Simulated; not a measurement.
# BeSe: energy and pressure over a range of volumes

Aim: scale the cell of BeSe up and down at fixed shape and fractional positions, and get the equilibrium volume and bulk modulus with LAPW, PAW and all-electron datasets made for the crystal.

Method: DFT r²SCAN, scalar-relativistic.

## (1) Starting point

The structure is cubic, space group F-43m (No. 216). The conventional cell has a = 5.168 Å, b = 5.168 Å, c = 5.168 Å, α = 90.00°, β = 90.00°, γ = 90.00°. Around Be (site symmetry -43m) lie 4 Se at 2.24 Å. Se (site symmetry -43m) is surrounded by 4 Be at 2.24 Å.

Coordinates:

```
Be Se
1.0
     0.00000    2.58397    2.58397
     2.58397    0.00000    2.58397
     2.58397    2.58397    0.00000
Be Se
1 1
Direct
  0.00000 0.00000 0.00000
  0.75000 0.75000 0.75000
```

Structure from a Materials Project entry, not relaxed further.

Atoms are numbered in the order of the input: Be1, Se2.

## (2) Volume × 0.96, LAPW

Contents of input.yaml:

```yaml
crystal:
  lattice:
    - [0.0, 2.5490459607, 2.5490459607]
    - [2.5490459607, 0.0, 2.5490459607]
    - [2.5490459607, 2.5490459607, 0.0]
  atoms:
    - { symbol: Be, position: [0.0, 0.0, 0.0] }
    - { symbol: Se, position: [0.75, 0.75, 0.75] }
kpoints:
  mp_grid: { grid: [8, 8, 8] }
scf:
  occupations: { method: fermi_dirac, width: 0.03 }
hamiltonian:
  xc: r2scan
  pseudopotentials: { kind: all_electron, lapw: { basis_error: 0.001 } }
output:
  forces: true
  stress: true
  eigenvalues: true
```

Output, cut to the lines that bear on the results:

```text
LAPW: plane waves up to 8.170 Å⁻¹, error target 1.0e-3 eV per atom; small_component_spin mean_spin; Be in spheres of 0.911 Å, 4 of its electrons in bands, Dirac shells []; Se in spheres of 1.297 Å, 24 of its electrons in bands, Dirac shells []
[...]
Pseudopotentials: kind: all_electron
Pseudopotential: Be, LAPW, valence charge 4, Koelling and Harmon's equation, gaussian nucleus
Pseudopotential: Se, LAPW, valence charge 24, Koelling and Harmon's equation, gaussian nucleus
Functional definition: r2SCAN
[...]
Crystal: 2 atoms, lattice volume = 33.126 Å³
Basis set: ecut = 254.3386544706729 eV, 307 PW (Γ), exchange–correlation at level 3
Bands: 18, of which v1, the nominal top of the filled ones, is band 14 counted from 1 (13 counted from 0)
Symmetry: 24 space group operations
Space group: F-43m (ITA 216), of the structure as read, at distance tolerance 3.2e-5 Å
k-points: 29 of 512 (time reversal used)
[...]
SCF iter   1: F=—  HF=-66541.448268 eV  |F-HF|=—  |Δ(HF+E_count)|=         —  Δρ=3.30e-2  dr2=4.34e-1  dr2_τ=5.79e-2  ethr=1.55e-3  ⟨swp⟩=2.0  Hψ=3472  notcnv=0
[...]
the basis was enlarged: its passes take 500.3 KiB over the memory plan, 1 of 1 planned eigensolver slots
[...]
SCF iter   7: F=-66541.475522 eV  HF=-66541.475522 eV  |F-HF|=3.18e-8  |Δ(HF+E_count)|=   6.43e-8  Δρ=7.99e-6  dr2=2.16e-8  dr2_τ=4.44e-10  ethr=3.48e-9  ⟨swp⟩=3.0  Hψ=1531  notcnv=0
[...]
SCF converged after 7 iterations
Free energy (F): -66541.475522 eV
[...]
E sigma→0 (E₀):  -66541.475522 eV
Fermi energy:    9.160425 eV
[...]
--- Forces (eV/Å), atoms counted from 1 ---
  atom   1  Be    -0.00000000    -0.00000000     0.00000000
  atom   2  Se     0.00000000    -0.00000000    -0.00000000
[...]
--- Stress (GPa, compression-positive) ---
        3.254378       0.000000      -0.000000
        0.000000       3.254378       0.000000
       -0.000000       0.000000       3.254378
  P = ⅓ Tr σ = 3.2544 GPa (32.544 kbar)
--- Band table (eV; the first three rows and the last of 29) ---
  k-point 0: bands = ["-204.8819", "-142.4138", "-142.4138", "-142.4138", "-94.4684", "-39.8747", "-39.8747", "-39.8747", "-39.8655", "-39.8655", "-6.8780", "7.6389", "7.6389", "7.6389", "12.9774", "13.2239", "13.2239", "13.2239"]
[...]
```

Wall time 9.3 s (1 thread, shared host).

Result: pressure 3.25 GPa; gap on the k mesh 3.04 eV.

## (3) Volume × 0.96, PAW

input.yaml: that of step 2 with these lines changed.

```diff
@@ -14,3 +14,3 @@
   xc: r2scan
-  pseudopotentials: { kind: all_electron, lapw: { basis_error: 0.001 } }
+  pseudopotentials: { kind: paw }
 output:
@@ -19 +19,2 @@
   eigenvalues: true
+  efg: { contact_densities: true }
```

Output, cut to the lines that bear on the results:

```text
[...]
Pseudopotentials: kind: paw
Pseudopotential: Be, paw, valence charge 2, recommended cutoff 500 eV (meta_gga)
Pseudopotential: Se, paw, valence charge 16, recommended cutoff 500 eV (meta_gga)
[... 1 set-up line as earlier in the session ...]
[...]
Crystal: 2 atoms, lattice volume = 33.126 Å³
Basis set: ecut = 500 eV, 869 PW (Γ), exchange–correlation on 108×108×108 points (64 copies of the dense FFT grid, shifted against one another)
Bands: 13, of which v1, the nominal top of the filled ones, is band 9 counted from 1 (8 counted from 0)
[... 2 set-up lines as earlier in the session ...]
k-points: 29 of 512 (time reversal used)
[...]
SCF iter   1: F=—  HF=-5573.273733 eV  |F-HF|=—  |Δ(HF+E_count)|=         —  Δρ=5.29e-3  dr2=1.38e-2  dr2_τ=2.66e-2  ethr=1.77e-3  ⟨swp⟩=5.6  Hψ=2315  notcnv=0
[...]
--- Forces (eV/Å), atoms counted from 1 ---
  atom   1  Be    -0.00000000     0.00000000    -0.00000000
  atom   2  Se     0.00000000     0.00000000     0.00000000
[...]
--- Stress (GPa, compression-positive) ---
        3.206299      -0.000000      -0.000000
        0.000000       3.206299       0.000000
       -0.000000       0.000000       3.206299
  P = ⅓ Tr σ = 3.2063 GPa (32.063 kbar)
--- PAW observables at the nuclei: V_zz in 10²¹ V/m², potentials from the cell's mean, atoms counted from 1 ---
  atom   1  Be V_zz =    +0.000000   η = 0.0000   by run symmetry: forbidden
            electrostatic potential = -241.534385 V   contact ρ = 237.665629 e/Å³
  atom   2  Se V_zz =    +0.000000   η = 0.0000   by run symmetry: forbidden
            electrostatic potential = -4710.082582 V   contact ρ = 262642.349193 e/Å³
--- Band table (eV; the first three rows and the last of 29) ---
  k-point 0: bands = ["-40.3516", "-40.3516", "-40.3516", "-40.3426", "-40.3426", "-7.4255", "7.0929", "7.0929", "7.0929", "12.4298", "12.6793", "12.6793", "12.6793"]
[...]
```

It took 5.4 s on 1 thread, shared host.

In short: pressure 3.21 GPa; gap on the k mesh 3.04 eV.

## (4) Volume × 0.96, crystal datasets

input.yaml: that of step 3 with these lines changed.

```diff
@@ -14,3 +14,3 @@
   xc: r2scan
-  pseudopotentials: { kind: paw }
+  pseudopotentials: { kind: all_electron, datasets: crystal }
 output:
```

Output, cut to the lines that bear on the results:

```text
[...]
[... 1 set-up line as earlier in the session ...]
Pseudopotential: Be, paw, valence charge 4, recommended cutoff 320 eV (normal), Koelling and Harmon's equation, gaussian nucleus
Pseudopotential: Se, paw, valence charge 6, recommended cutoff 320 eV (normal), Koelling and Harmon's equation, gaussian nucleus
[... 1 set-up line as earlier in the session ...]
[...]
Crystal: 2 atoms, lattice volume = 33.126 Å³
Basis set: ecut = 320 eV, 411 PW (Γ), exchange–correlation on 90×90×90 points (27 copies of the dense FFT grid, shifted against one another)
Bands: 9, of which v1, the nominal top of the filled ones, is band 5 counted from 1 (4 counted from 0)
[... 2 set-up lines as earlier in the session ...]
k-points: 29 of 512 (time reversal used)
[...]
--- Forces (eV/Å), atoms counted from 1 ---
  atom   1  Be    -0.00000000    -0.00000000    -0.00000000
  atom   2  Se     0.00000000    -0.00000000     0.00000000
[...]
--- Stress (GPa, compression-positive) ---
        3.245371       0.000000       0.000000
        0.000000       3.245371       0.000000
       -0.000000       0.000000       3.245371
  P = ⅓ Tr σ = 3.2454 GPa (32.454 kbar)
--- PAW observables at the nuclei: V_zz in 10²¹ V/m², potentials from the cell's mean, atoms counted from 1 ---
  atom   1  Be V_zz =    +0.000000   η = 0.0000   by run symmetry: forbidden
            electrostatic potential = -242.040300 V   contact ρ = 237.673236 e/Å³
  atom   2  Se V_zz =    +0.000000   η = 0.0000   by run symmetry: forbidden
            electrostatic potential = -4710.154135 V   contact ρ = 262531.732682 e/Å³
--- Band table (eV; the first three rows and the last of 29) ---
  k-point 0: bands = ["-94.4687", "-6.8777", "7.6389", "7.6389", "7.6389", "12.9776", "13.2238"]
[...]
```

Wall time 7.6 s (1 thread, shared host).

Read from it: pressure 3.25 GPa; gap on the k mesh 3.04 eV.

## (5) Volume × 0.98, LAPW

Contents of input.yaml:

```yaml
crystal:
  lattice:
    - [0.0, 2.5666261436, 2.5666261436]
    - [2.5666261436, 0.0, 2.5666261436]
    - [2.5666261436, 2.5666261436, 0.0]
  atoms:
    - { symbol: Be, position: [0.0, 0.0, 0.0] }
    - { symbol: Se, position: [0.75, 0.75, 0.75] }
kpoints:
  mp_grid: { grid: [8, 8, 8] }
scf:
  occupations: { method: fermi_dirac, width: 0.03 }
hamiltonian:
  xc: r2scan
  pseudopotentials: { kind: all_electron, lapw: { basis_error: 0.001 } }
output:
  forces: true
  stress: true
  eigenvalues: true
```

Output, cut to the lines that bear on the results:

```text
LAPW: plane waves up to 8.093 Å⁻¹, error target 1.0e-3 eV per atom; small_component_spin mean_spin; Be in spheres of 0.917 Å, 4 of its electrons in bands, Dirac shells []; Se in spheres of 1.305 Å, 24 of its electrons in bands, Dirac shells []
[...]
[... 4 set-up lines as earlier in the session ...]
[...]
Crystal: 2 atoms, lattice volume = 33.816 Å³
Basis set: ecut = 249.52735923377452 eV, 307 PW (Γ), exchange–correlation at level 3
Bands: 18, of which v1, the nominal top of the filled ones, is band 14 counted from 1 (13 counted from 0)
[... 2 set-up lines as earlier in the session ...]
[...]
SCF iter   7: F=-66541.485526 eV  HF=-66541.485526 eV  |F-HF|=3.02e-8  |Δ(HF+E_count)|=   8.13e-8  Δρ=7.86e-6  dr2=2.20e-8  dr2_τ=3.70e-10  ethr=3.53e-9  ⟨swp⟩=2.9  Hψ=1528  notcnv=0
[...]
SCF converged after 7 iterations
Free energy (F): -66541.485526 eV
[...]
E sigma→0 (E₀):  -66541.485526 eV
Fermi energy:    8.896295 eV
[...]
--- Forces (eV/Å), atoms counted from 1 ---
  atom   1  Be    -0.00000000     0.00000000     0.00000000
  atom   2  Se     0.00000000    -0.00000000     0.00000000
[...]
--- Stress (GPa, compression-positive) ---
        1.431385      -0.000000      -0.000000
       -0.000000       1.431385       0.000000
       -0.000000       0.000000       1.431385
  P = ⅓ Tr σ = 1.4314 GPa (14.314 kbar)
--- Band table (eV; the first three rows and the last of 29) ---
  k-point 0: bands = ["-205.1350", "-142.6667", "-142.6667", "-142.6667", "-94.8118", "-40.1257", "-40.1257", "-40.1257", "-40.1170", "-40.1170", "-7.0223", "7.3521", "7.3521", "7.3521", "12.5237", "12.9439", "12.9439", "12.9439"]
[...]
```

Wall time 9.3 s (1 thread, shared host).

Result: pressure 1.43 GPa; gap on the k mesh 3.09 eV.

## (6) Volume × 0.98, PAW

input.yaml: that of step 5 with these lines changed.

```diff
@@ -14,3 +14,3 @@
   xc: r2scan
-  pseudopotentials: { kind: all_electron, lapw: { basis_error: 0.001 } }
+  pseudopotentials: { kind: paw }
 output:
@@ -19 +19,2 @@
   eigenvalues: true
+  efg: { contact_densities: true }
```

Output, cut to the lines that bear on the results:

```text
[...]
[... 4 set-up lines as earlier in the session ...]
[...]
Crystal: 2 atoms, lattice volume = 33.816 Å³
Basis set: ecut = 500 eV, 869 PW (Γ), exchange–correlation on 108×108×108 points (64 copies of the dense FFT grid, shifted against one another)
Bands: 13, of which v1, the nominal top of the filled ones, is band 9 counted from 1 (8 counted from 0)
[... 2 set-up lines as earlier in the session ...]
k-points: 29 of 512 (time reversal used)
[...]
SCF iter   1: F=—  HF=-5573.285134 eV  |F-HF|=—  |Δ(HF+E_count)|=         —  Δρ=5.25e-3  dr2=1.41e-2  dr2_τ=2.51e-2  ethr=1.77e-3  ⟨swp⟩=5.5  Hψ=2302  notcnv=0
[...]
--- Forces (eV/Å), atoms counted from 1 ---
  atom   1  Be    -0.00000000     0.00000000     0.00000000
  atom   2  Se     0.00000000     0.00000000     0.00000000
[...]
--- Stress (GPa, compression-positive) ---
        1.383870       0.000000      -0.000000
       -0.000000       1.383870       0.000000
       -0.000000       0.000000       1.383870
  P = ⅓ Tr σ = 1.3839 GPa (13.839 kbar)
--- PAW observables at the nuclei: V_zz in 10²¹ V/m², potentials from the cell's mean, atoms counted from 1 ---
  atom   1  Be V_zz =    -0.000000   η = 0.0000   by run symmetry: forbidden
            electrostatic potential = -241.157840 V   contact ρ = 237.640202 e/Å³
  atom   2  Se V_zz =    +0.000000   η = 0.0000   by run symmetry: forbidden
            electrostatic potential = -4709.817166 V   contact ρ = 262642.723458 e/Å³
--- Band table (eV; the first three rows and the last of 29) ---
  k-point 0: bands = ["-40.5923", "-40.5923", "-40.5923", "-40.5838", "-40.5838", "-7.5587", "6.8171", "6.8171", "6.8171", "11.9871", "12.4102", "12.4102", "12.4102"]
[...]
```

Run time: 5.5 s. Hardware: 1 thread, shared host.

Read from it: pressure 1.38 GPa; gap on the k mesh 3.09 eV.

(Part 1 of 2 ends here.)
